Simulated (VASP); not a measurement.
BAs, 6 atoms in the cell. The typed cell holds 6 atoms: a = 3.371 Å, b = 3.371 Å, c = 8.377 Å, α = 80.35°, β = 85.19°, γ = 60.00°.  The cell isn't the ideal one: the crystal above the cut slid by 0.0000 a1 + 0.4167 a2.

| Quantity | Value |
| --- | --- |
| Program | VASP 6.6.1 |
| Task | single point |
| Functional | PBEsol |
| Potentials or basis | VASP PAW PBE potentials, release 64 (B, As) |
| Cutoff | 520 eV |
| k mesh | 9 × 9 × 4 |
| Occupations | gaussian, width 0.05 eV |
| Spin | no spin polarisation |
| Dipole correction | no |
| Further INCAR settings | ALGO = Fast; EDIFF = 1e-07; NBANDS = 21 |

Potentials or basis: VASP PAW PBE potentials, release 64 (B, As).

Run with:

```sh
$ cat potpaw_PBE.64/B/POTCAR potpaw_PBE.64/As/POTCAR > POTCAR
$ mpirun -np 1 vasp_std > vasp.out
```

Hardware: 1 thread of Intel(R) Xeon(R) 6975P-C (Granite Rapids) (shared host).

**Question.** Estimate the wall time of this run.

**Answer.** It took 2.4 min on 1 thread of Intel(R) Xeon(R) 6975P-C (Granite Rapids) (shared host), peak memory 0.37 GiB. Counts: scf iterations 15, k points 163.
